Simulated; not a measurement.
# IrO2 (Pa-3): single point with PBE

Aim: the single point of IrO2 with PBE.

All numbers are computed with an electronic-structure code; they aren't measurements. Logs are shortened: lines on timing, memory, paths and dates and some standing lists are left out, and cuts for length are marked.

## 1. The undisturbed crystal

The structure is cubic, space group Pa-3 (No. 205). Conventional cell: a = 4.903 Å, b = 4.903 Å, c = 4.903 Å, α = 90.00°, β = 90.00°, γ = 90.00°. Ir (site symmetry -3) has 6 O at 2.01 Å as nearest neighbours. Around O (site symmetry 3) lie 3 Ir at 2.01 Å.

Measurements of this composition are mostly on another form, of space group No. 136.

## 2. Single point, PBE (strained by -1 %)

Contents of input.yaml:

```yaml
crystal:
  lattice:
    - [4.9033745779, -0.0245168729, 0.0]
    - [-0.0245168729, 4.9033745779, 0.0]
    - [0.0, 0.0, 4.9033745779]
  atoms:
    - { symbol: Ir, position: [0.0, 0.0, 0.0] }
    - { symbol: Ir, position: [0.0, 0.5, 0.5] }
    - { symbol: Ir, position: [0.5, 0.0, 0.5] }
    - { symbol: Ir, position: [0.5, 0.5, 0.0] }
    - { symbol: O, position: [0.34986536, 0.34986536, 0.34986536] }
    - { symbol: O, position: [0.65013464, 0.84986536, 0.15013464] }
    - { symbol: O, position: [0.15013464, 0.65013464, 0.84986536] }
    - { symbol: O, position: [0.84986536, 0.15013464, 0.65013464] }
    - { symbol: O, position: [0.65013464, 0.65013464, 0.65013464] }
    - { symbol: O, position: [0.34986536, 0.15013464, 0.84986536] }
    - { symbol: O, position: [0.84986536, 0.34986536, 0.15013464] }
    - { symbol: O, position: [0.15013464, 0.84986536, 0.34986536] }
hamiltonian:
  xc: pbe
  pseudopotentials: { kind: paw }
kpoints:
  mp_grid: { grid: [5, 5, 5] }
scf:
  occupations: { method: fermi_dirac, width: 0.05 }
output:
  forces: true
  stress: true
  eigenvalues: true
  write_density: true
  write_potential: true
  elf: true
  volumetric_format: npy
```

Potentials or basis: built-in PAW.

On the command line:

```sh
dft run input.yaml --threads 4 --pin off --max-ram 11264MiB --backend cpu --events-out ev --progress --plain --runs-dir out
```

The log of the run:

```text
Warning: RAYON_NUM_THREADS=4 ignored (pool sized by the plan → 4); use --threads N
Engine: dft, aarch64-unknown-linux-gnu
Pseudopotentials: kind: paw
Pseudopotential: Ir, paw, valence charge 17, recommended cutoff 420 eV (normal), Ir.paw
Pseudopotential: O, paw, valence charge 6, recommended cutoff 420 eV (normal), O.paw
Functional definition: PBE
  parameter kappa = 0.804
  parameter beta = 0.06672455060314922
  exchange = pbe_x(kappa = kappa, mu = beta*pi^2/3)
  correlation = pbe_c(beta = beta)
Crystal: 12 atoms, lattice volume = 117.889 Å³
Basis set: ecut = 420 eV, 2313 PW (Γ), exchange–correlation on 72×72×72 points (8 copies of the dense FFT grid, shifted against one another)
Bands: 70, of which v1, the nominal top of the filled ones, is band 58 counted from 1 (57 counted from 0)
Symmetry: 4 space group operations
Space group: P21/c (ITA 14), of the structure as read, at distance tolerance 4.9e-5 Å
k-points: 39 of 125
Non-local potential: Ir, projectors of the file, l = 0: 3, l = 1: 2, l = 2: 2, l = 3: 1
Non-local potential: O, projectors of the file, l = 0: 2, l = 1: 2, l = 2: 1
PAW form: soft (Blöchl's): semilocal exchange-correlation on the pseudo side does not see the compensation charge
PAW one-centre angular grid: Ir, 590 points (default); XC on 64 Gauss nodes
PAW one-centre angular grid: O, 110 points (default); XC on 64 Gauss nodes
Initial density: superposition of atomic densities (neutral atoms: chi_scale 0, normalization atom), corrected by the library's trained network
Initial wavefunctions: pseudopotential atomic-orbital guess
Functional: x = pbe(κ = 0.804, μ = 0.2195149727645171), c = pbe(β = 0.06672455060314922)
SCF iter   1: F=—  HF=-52269.323659 eV  |F-HF|=—  |Δ(HF+E_count)|=         —  Δρ=5.98e-3  dr2=2.39e-2  ethr=1.77e-3  ⟨swp⟩=5.5  Hψ=9252  notcnv=0  defer=49
preconditioner: auto → Kerker (q_TF=auto, 2.721 Å⁻¹)  [metal: Δε(μ)=0.003 eV  Ē_g=10.848 eV  σ=0.050 eV  W_gap=0.02  n_scr=32 (ndim 8)  ℏωp=31.3 eV  f_vac=0.000  D(μ)=10.88/eV (n_scr^D=146)]
SCF iter   2: F=—  HF=-52269.324086 eV  |F-HF|=—  |Δ(HF+E_count)|=   4.27e-4  Δρ=2.79e-3  dr2=5.56e-3  ethr=2.06e-5  ⟨swp⟩=2.0  Hψ=3649  notcnv=0  defer=68
SCF iter   3: F=—  HF=-52269.324234 eV  |F-HF|=—  |Δ(HF+E_count)|=   1.48e-4  Δρ=3.48e-4  dr2=6.56e-5  ethr=4.79e-6  ⟨swp⟩=2.1  Hψ=4068  notcnv=0  defer=68
SCF iter   4: F=—  HF=-52269.324469 eV  |F-HF|=—  |Δ(HF+E_count)|=   2.35e-4  Δρ=6.95e-5  dr2=4.22e-6  ethr=5.66e-8  ⟨swp⟩=2.0  Hψ=4274  notcnv=0  defer=68
SCF iter   5: F=—  HF=-52269.324471 eV  |F-HF|=—  |Δ(HF+E_count)|=   1.80e-6  Δρ=1.53e-5  dr2=1.74e-7  ethr=3.63e-9  ⟨swp⟩=2.0  Hψ=4000  notcnv=0  defer=68
SCF iter   6: F=-52269.324471 eV  HF=-52269.324471 eV  |F-HF|=7.20e-10  |Δ(HF+E_count)|=   1.06e-7  Δρ=4.06e-6  dr2=1.47e-8  ethr=8.62e-11  ⟨swp⟩=13.8  Hψ=16908  notcnv=0
SCF 1 converged in 6 iterations: F = -52269.324471 eV  dr2 = 1.47e-8
SCF converged after 6 iterations
Free energy (F): -52269.324471 eV
Harris-Foulkes:  -52269.324471 eV  (|F-HF|=7.20e-10)
Internal energy: -52269.237675 eV  (E = F + TS)
E sigma→0 (E₀):  -52269.281073 eV
Entropy (-TS):   -0.086796 eV (-7.233 meV/atom)
Fermi energy:    16.090031 eV
--- Per-component energies (eV) ---
  E_band       = -711.793057
  E_kinetic    = 3881.898327
  E_local      = -7710.125292  (includes V_loc(G=0)·N_el)
  E_nonlocal   = 677.554199
  E_hartree    = 2793.872675
  E_xc         = -1651.271924
  E_vxc        = -1939.683168  (∫ρ·V_xc dr)
  E_paw        = -38155.981166  (= ΣΔE_a)
  E_vpaw       = -1209.200515  (= ΣTr[D̂ρ^β])
  E_aug_tail   = 0.020120  (compensation charges beyond the density's cutoff)
  E_ewald      = -12105.204613
  E_smearing   = -0.086796  (= −TS)
  E_closure    = -0.000000  (closes the sum)
  Σ components = -52269.324471   (vs F -52269.324471, Δ=0.00e0)
--- Forces (eV/Å), atoms counted from 1 ---
  atom   1  Ir     0.00000000     0.00000000     0.00000000
  atom   2  Ir     0.00000000     0.00000000     0.00000000
  atom   3  Ir     0.00000000     0.00000000     0.00000000
  atom   4  Ir     0.00000000     0.00000000     0.00000000
  atom   5  O     -0.05121006    -0.02819505     0.02864676
  atom   6  O     -0.01929712    -0.00501038     0.06408931
  atom   7  O      0.05121006     0.02819505     0.02864676
  atom   8  O      0.01929712     0.00501038     0.06408931
  atom   9  O      0.05121006     0.02819505    -0.02864676
  atom  10  O      0.01929712     0.00501038    -0.06408931
  atom  11  O     -0.05121006    -0.02819505    -0.02864676
  atom  12  O     -0.01929712    -0.00501038    -0.06408931
  max |Σ_I F_I| component: 1.39e-17 eV/Å
--- Stress (GPa, compression-positive) ---
        2.935282       1.832804       0.000000
        1.832802       2.936696       0.000000
        0.000000       0.000000       2.925297
  P = ⅓ Tr σ = 2.9324 GPa (29.324 kbar)
--- Band table (eV; the first three rows and the last of 39) ---
  k-point 0: bands = ["-77.1574", "-77.1561", "-77.1476", "-77.1465", "-34.1844", "-34.1832", "-34.1820", "-34.1495", "-34.1483", "-34.1373", "-34.1365", "-34.1355", "-33.7783", "-33.7700", "-33.7577", "-33.7547", "-5.2167", "-3.8032", "-3.7677", "-3.7338", "-3.0166", "-2.9920", "-2.9652", "-2.1781", "7.1332", "7.1341", "7.1346", "7.5156", "7.5277", "7.5452", "8.4944", "8.4948", "9.8900", "9.8906", "9.8909", "10.4392", "10.4464", "10.4542", "10.4569", "10.4571", "12.3991", "12.4080", "12.4116", "12.4473", "12.9035", "13.5724", "13.5773", "13.5799", "13.8381", "13.8387", "13.8620", "13.8982", "13.9330", "14.1857", "14.1879", "14.1915", "14.8171", "16.2010", "16.2229", "16.2447", "17.2453", "17.2680", "17.2930", "20.4105", "20.4182", "20.5200", "20.6644", "20.7059", "20.7148", "26.1568"]
  k-point 1: bands = ["-77.1573", "-77.1562", "-77.1475", "-77.1467", "-34.1809", "-34.1800", "-34.1787", "-34.1527", "-34.1472", "-34.1396", "-34.1384", "-34.1382", "-33.7776", "-33.7709", "-33.7579", "-33.7554", "-5.0645", "-3.8244", "-3.7096", "-3.6625", "-3.1283", "-3.0363", "-3.0244", "-2.3390", "7.2819", "7.3497", "7.4156", "7.6783", "7.7681", "7.8031", "8.3870", "8.5584", "9.1466", "9.4200", "9.6134", "9.9595", "10.0490", "10.9494", "11.0415", "11.1976", "11.5780", "11.9179", "11.9921", "12.1939", "12.5491", "13.3085", "13.3158", "13.6409", "13.9618", "14.0314", "14.0901", "14.1241", "14.2042", "14.3444", "14.6607", "14.7688", "14.9305", "16.1505", "16.1509", "16.2796", "17.3642", "17.5149", "17.5559", "19.9895", "20.2876", "20.3716", "20.4296", "20.5181", "21.1248", "25.3559"]
  k-point 2: bands = ["-77.1569", "-77.1566", "-77.1472", "-77.1469", "-34.1732", "-34.1723", "-34.1720", "-34.1613", "-34.1457", "-34.1451", "-34.1441", "-34.1410", "-33.7758", "-33.7732", "-33.7579", "-33.7569", "-4.6517", "-4.1323", "-3.5714", "-3.5020", "-3.2274", "-3.1434", "-3.0268", "-2.7143", "7.5953", "7.7340", "7.9400", "7.9821", "8.0869", "8.4759", "8.5516", "8.7248", "8.8485", "8.9440", "8.9837", "9.1024", "10.0842", "10.2711", "10.4318", "10.8229", "11.6696", "11.7256", "11.9284", "12.1089", "12.2349", "12.7074", "13.4772", "13.4806", "14.1343", "14.1913", "14.4088", "14.4767", "14.6063", "14.7653", "14.8972", "15.2003", "15.4667", "15.8728", "15.9324", "15.9919", "17.9905", "18.2281", "18.3357", "19.0097", "19.6476", "19.7441", "20.1171", "20.1964", "22.4985", "24.0359"]
  k-point 38: bands = ["-77.1568", "-77.1567", "-77.1472", "-77.1471", "-34.1777", "-34.1758", "-34.1716", "-34.1674", "-34.1461", "-34.1422", "-34.1395", "-34.1365", "-33.7743", "-33.7735", "-33.7576", "-33.7571", "-4.1638", "-3.8372", "-3.7530", "-3.5693", "-3.2934", "-3.2606", "-3.1481", "-3.0500", "7.5529", "7.6016", "7.7586", "7.9696", "8.0152", "8.0685", "8.2301", "8.3144", "9.4490", "9.6477", "9.8212", "10.1043", "10.3772", "10.4110", "10.7708", "11.0569", "11.3535", "11.4968", "11.6388", "11.9320", "12.2305", "12.4854", "12.5395", "12.6336", "13.7532", "13.8167", "14.2211", "14.4077", "14.4872", "14.6296", "14.7100", "14.7557", "16.1151", "16.2342", "16.3171", "16.5149", "17.8610", "18.3711", "18.3926", "18.6017", "19.5424", "19.6200", "20.1354", "20.1979", "24.1058", "24.9843"]
```

Wall time 6.3 s (4 threads of Arm Neoverse V1, shared host); peak memory 0.62 GiB.

Results:

```
Free energy            : -52269.3245 eV
Pressure               : 2.9 GPa
Largest force          : 0.067 eV/Å
Band gap on the k mesh : none (metal or under the smearing width)
```

Forces on the atoms (eV/Å):
```
Ir   0.000  0.000  0.000
Ir   0.000  0.000  0.000
Ir   0.000  0.000  0.000
Ir   0.000  0.000  0.000
O   -0.051 -0.028  0.029
O   -0.019 -0.005  0.064
O    0.051  0.028  0.029
O    0.019  0.005  0.064
O    0.051  0.028 -0.029
O    0.019  0.005 -0.064
O   -0.051 -0.028 -0.029
O   -0.019 -0.005 -0.064
```

Stress tensor (GPa, compression positive):
```
2.94 1.83 0.00
1.83 2.94 0.00
0.00 0.00 2.93
```

Levels at points of the mesh, in eV from the Fermi level:
```tsv
k point	band 54	band 55	band 56	band 57	band 58	band 59	band 60	band 61	band 62	band 63
(0.00, 0.00, 0.00)	-1.90	-1.90	-1.90	-1.27	0.11	0.13	0.15	1.16	1.18	1.20
```

Caveat: the pressure holds a Pulay correction of +0.9 GPa for the finite cutoff. Spin-orbit coupling is left out, which matters for the levels of Ir.
